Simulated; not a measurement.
**TaRu: further runs on the relaxed cell**

An exercise on one series of results from a longer session: the logs are not shown, and one member is left open.

Computed with an electronic-structure code (DFT PBE, scalar-relativistic, plane waves, PAW, unless a step's input says otherwise).

1 further run of the same task is left out (set aside as unsound or not needed).

## The structure to begin with

The structure is tetragonal, space group P4/mmm (No. 123). Conventional cell: a = 3.056 Å, b = 3.056 Å, c = 3.423 Å, α = 90.00°, β = 90.00°, γ = 90.00°. Ta (site symmetry 4/mmm) is surrounded by 8 Ru at 2.76 Å and 4 Ta at 3.06 Å. Ru (site symmetry 4/mmm) has 8 Ta at 2.76 Å and 4 Ru at 3.06 Å as nearest neighbours.

Coordinates:

```cif
data_structure
_symmetry_space_group_name_H-M 'P4/mmm'
_symmetry_Int_Tables_number 123
_cell_length_a 3.0563
_cell_length_b 3.0563
_cell_length_c 3.4226
_cell_angle_alpha 90.000
_cell_angle_beta 90.000
_cell_angle_gamma 90.000
_cell_volume 31.97
loop_
_atom_site_label
_atom_site_type_symbol
_atom_site_symmetry_multiplicity
_atom_site_Wyckoff_symbol
_atom_site_fract_x
_atom_site_fract_y
_atom_site_fract_z
_atom_site_occupancy
Ta1 Ta 1 d 0.50000 0.50000 0.50000 1
Ru1 Ru 1 a 0.00000 0.00000 0.00000 1
```

It is the result of an earlier relaxation at this level (volume 15.99 Å³/atom; gap on the mesh: none (metal)).

Set-up of the first run:

input.yaml

```yaml
crystal:
  lattice:
    - [3.0563393351, 0.0, 0.0]
    - [0.0, 3.0563393351, 0.0]
    - [0.0, 0.0, 3.4225963278]
  atoms:
    - { symbol: Ta, position: [0.5, 0.5, 0.5] }
    - { symbol: Ru, position: [0.0, 0.0, 0.0] }
basis:
  ecutwfc: 420
kpoints:
  mp_grid: { grid: [14, 14, 12] }
  band_path:
    path:
      - [[0.0, 0.0, 0.0], [0.0, 0.5, 0.0], [0.5, 0.5, 0.0], [0.0, 0.0, 0.0], [0.0, 0.0, 0.5], [0.0, 0.5, 0.5], [0.5, 0.5, 0.5], [0.0, 0.0, 0.5]]
      - [[0.0, 0.5, 0.0], [0.0, 0.5, 0.5]]
      - [[0.5, 0.5, 0.0], [0.5, 0.5, 0.5]]
    npoints: 14
hamiltonian:
  xc: pbe
scf:
  occupations: { method: gaussian, width: 0.1 }
  n_extra_bands: 6
output:
  forces: true
  stress: true
  eigenvalues: true
  populations: true
  dos: { projected: true, de: 0.02, nscf_kmesh: { grid: [21, 21, 18] } }
  bader: true
  write_density: true
  write_potential: true
  elf: true
  volumetric_format: npy
```

Started as:

```sh
> dft run input.yaml --threads 1 --pin off --max-ram 2560MiB --backend cpu --events-out ev --progress --plain --runs-dir out
```

Steps of the session up to this table: Electronic structure at the relaxed geometry; Back to the database's cell; The cell scaled to 0.97 of its volume; Point at V/V0 = 1.03; The cell scaled to 0.94 of its volume; Volume × 1.06; Point at V/V0 = 0.91; Point at V/V0 = 1.10; The cell scaled to 0.88 of its volume.

One of the session's tables, all rows but one given; the rest of the session is left out.

It belongs to the step «Fit of the equation of state». 

| volume (Å³/atom) | energy above the lowest point (meV/atom) | pressure (GPa) |
| --- | --- | --- |
| 14.067 | 227.3 | 42.58 |
| 14.547 | 120.3 | 29.23 |
| 15.026 | 50.3 | 17.88 |
| 15.506 | 11.8 | 8.22 |
| 15.986 | 0.0 | 0.00 |
| 16.465 | 10.9 | -7.01 |
| 16.945 | ? | ? |
| 17.584 | 106.8 | -19.57 |

**Question.** Estimate the row for volume (Å³/atom) = 16.945.

Worked estimate for «energy above the lowest point (meV/atom)». A straight line through the neighbours (16.465, 10.9) and (17.584, 106.8) gives 10.9 + (106.8 − 10.9) × (16.945 − 16.465) / (17.584 − 16.465) = 52.0; a parabola fitted to 3 rows on both sides gives 40.0.

**Answer.** energy above the lowest point (meV/atom): 41.2; pressure (GPa): -12.98. In «energy above the lowest point (meV/atom)» the line misses by +10.8 and the parabola by -1.2.

Wall time of the runs with 2 atoms in the input, where recorded: PBE fixed-volume relaxation (7 runs), 9.9 to 24 s each; PBE single point (2 runs), 5.3 to 29 s each; PBE cell relaxation, 39 s. They ran on one thread of Intel Xeon 6975P-C (Granite Rapids). The times give a sense of scale, and aren't a controlled comparison. The hosts were shared, and the program was a development build.
